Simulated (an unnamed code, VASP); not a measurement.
One calculation of ZrS, two programs

```
Zr S
1.0
     0.00000    2.53335    2.53335
     2.53335    0.00000    2.53335
     2.53335    2.53335    0.00000
Zr S
1 1
Direct
  0.00000 0.00000 0.00000
  0.50000 0.50000 0.50000
```

Alike in both runs: task single point; functional PBE; k mesh 14 × 14 × 14; occupations gaussian, width 0.1 eV; no spin polarisation.

|  | VASP | unnamed code |
| --- | --- | --- |
| version | VASP 6.6.1 | unnamed code |
| potentials or method | VASP PAW PBE potentials, release 64 (Zr_sv, S) | scalar-relativistic, plane waves, PAW |
| plane-wave cutoff (eV) | 520 | 420 |
| valence electrons in the cell | 18 | 18 |

|  | VASP | unnamed code | unnamed code less VASP |
| --- | --- | --- | --- |
| gap on the k mesh at the Fermi level (eV) | none | none | - |
| pressure (GPa) | 15.6 | 15.5 | -0.07 |

A gap of «none» marks a metal or a gap that the smearing closes. With one functional, cell and mesh, what is left measures potentials, basis and numerics.

Caveats: so large a pressure means that the cell lies far from this level's equilibrium, or that cutoff or potentials fall short (VASP).

Time and hardware:

- unnamed code: 2.6 s of wall time on 1 thread of an AMD EPYC 7B13 (Zen 3), started by `dft run input.yaml --threads 1 --pin off --max-ram 2560MiB --backend cpu --events-out ev --progress --plain --runs-dir out`.

Each run was timed once on a host shared with other jobs, which can slow it. A time includes anything else that the run computed. The unnamed code was a development build.
